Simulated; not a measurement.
Space group P-3m1 (No. 164). a = 3.853 Å, b = 3.853 Å, c = 6.525 Å, α = 90.00°, β = 90.00°, γ = 120.00°
| atom | site | symmetry | x | y | z |
| --- | --- | --- | --- | --- | --- |
| Mg | 1a | -3m. | 0.0000 | 0.0000 | 0.0000 |
| Br | 2d | 3m. | 0.3333 | 0.6667 | 0.2294 |

Equation of state of this MgBr$_{2}$ structure (not necessarily the ground state), with shape and atoms relaxed at each volume where symmetry leaves them free. Theory: DFT r2SCAN, scalar-relativistic, plane waves, PAW.

Settings: cutoff 500 eV, Γ-centred mesh 6×6×4 on the computed 3-atom cell, Gaussian smearing of 0.02 eV; no spin polarisation.

| V (Å³/atom) | E − E(largest V) (meV/atom) | P (GPa) | gap on mesh (eV) |
| --- | --- | --- | --- |
| 26.284 | 2.34 | 0.96 | 5.22 |
| 27.123 | -1.01 | 0.41 | 5.24 |
| 27.962 | -1.95 | -0.01 | 5.27 |
| 28.800 | -1.33 | -0.30 | 5.30 |
| 29.639 | 0.00 | -0.31 | 5.33 |

**Question.** Fit a third-order Birch–Murnaghan equation to E(V).

**Answer.** V0 = 27.97 Å³/atom, B0 = 9 GPa, B0' = 18.0. B0' is unusual or poorly fixed by this range.

The cell holds layers, and where no dispersion correction was added their binding is poorly described.

Cost: 5 runs of about 4.3 core-minutes in all, on Arm Neoverse N1 (shared hosts).